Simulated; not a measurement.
**Energy landscape near a YIn₃ structure**

Level of theory: DFT PBE, scalar-relativistic, plane waves, PAW.

Cutoff 420 eV; k points 8×8×8 on the computed 4-atom cell (Γ-centred); Gaussian smearing, width 0.10 eV; no spin polarisation.

Reference cell:

```
CELL_PARAMETERS angstrom
4.60000 0.00000 0.00000
0.00000 4.60000 0.00000
0.00000 0.00000 4.60000
ATOMIC_POSITIONS crystal
Y 0.00000 0.00000 0.00000
In 0.00000 0.50000 0.50000
In 0.50000 0.00000 0.50000
In 0.50000 0.50000 0.00000
```

Each variant moves atoms of this cell by the vectors given, if any (Å), and then applies a symmetric strain (tensor components, Cartesian axes). The reference cell isn't relaxed at this level. Energies are per atom at zero smearing, counted from the lowest variant. Pressure is positive in compression.

1. strain (xx yy zz yz xz xy, %) 1.75 1.92 1.58 1.69 0.17 3.00; moves: Y1 (0.238, -0.105, -0.065); In2 (0.050, -0.005, 0.093); In3 (-0.038, 0.148, -0.213); In4 (-0.250, -0.039, 0.185)
2. no strain; moves: Y1 (0.150, 0.000, 0.000)
3. strain (xx yy zz yz xz xy, %) -1.80 -2.50 -2.50 -1.63 -2.00 -2.00; moves: Y1 (0.000, 0.016, -0.016); In2 (0.000, 0.253, -0.253); In3 (0.080, -0.231, 0.038); In4 (-0.080, -0.038, 0.231)

```json
{"result": "A", "ΔE (meV/atom)": "240.1", "P (GPa)": "11.43", "largest force (eV/Å)": "2.50"}
{"result": "B", "ΔE (meV/atom)": "0.0", "P (GPa)": "2.39", "largest force (eV/Å)": "0.88"}
{"result": "C", "ΔE (meV/atom)": "177.4", "P (GPa)": "3.05", "largest force (eV/Å)": "2.20"}
```

Task: Which variant gave which result?

Result: A is 3, B is 2, C is 1.

Time and hardware: 3 timed runs behind this (PBE single point; inputs of 4 atoms) needed 15 to 69 s of wall time each, on one thread (processor not recorded). The program was a development build.
